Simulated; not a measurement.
Theory: DFT PBE, scalar-relativistic, plane waves, PAW. All cells share a 420 eV cutoff and Γ-centred k meshes spaced at most about 0.3 Å⁻¹ (about 0.25 or finer for metals, 2π included). No spin polarisation in the final relaxations.

These are static total energies at zero pressure.

Two relaxed structures of AlPd₂:

A.

```xyz
3
Lattice="4.5813 0.0000 0.0000 -2.2906 3.9675 0.0000 0.0000 0.0000 2.7643" Properties=species:S:1:pos:R:3 pbc="T T T"
Al    0.0000    0.0000    1.3821
Pd    0.0000    2.6450    1.3821
Pd    2.2906    1.3225    1.3821
```

B.

```xyz
3
Lattice="4.4376 0.0000 0.0000 -2.2188 3.8431 0.0000 0.0000 0.0000 2.7370" Properties=species:S:1:pos:R:3 pbc="T T T"
Al    0.0000    0.0000    1.3685
Pd    0.0000    2.5621    0.0000
Pd    2.2188    1.2810    0.0000
```

Question: Which form is favoured at zero pressure, and by what margin per atom?

Answer: B is lower, by 174 meV/atom. A has space group P6/mmm (No. 191), 16.7 Å³/atom and no gap on its mesh; B has space group P6/mmm (No. 191), 15.6 Å³/atom and no gap. Counting all near atoms (those within 1.25 times the shortest distance at each site), A has Al 8, Pd 8 and B has Al 14, Pd 11. The denser one is the lower, and pressure would at first widen the difference. Both come from invented guesses. A third cell relaxed alike, in Pnma (a Materials Project cell), lies 0.43 eV/atom below the lower of the two.

Cells relaxed within their symmetry can be saddle points.

Run times: 3 of the runs behind this (PBE cell relaxation; inputs of 3 to 12 atoms) took 23 s to 12 min of wall time each, on one thread of Arm Neoverse V2. Launch command: `dft run input.yaml --threads 1 --pin off --max-ram 2560MiB --backend cpu --events-out ev --progress --plain --runs-dir out`. The hosts were shared, so the times are rough. The program was a development build.
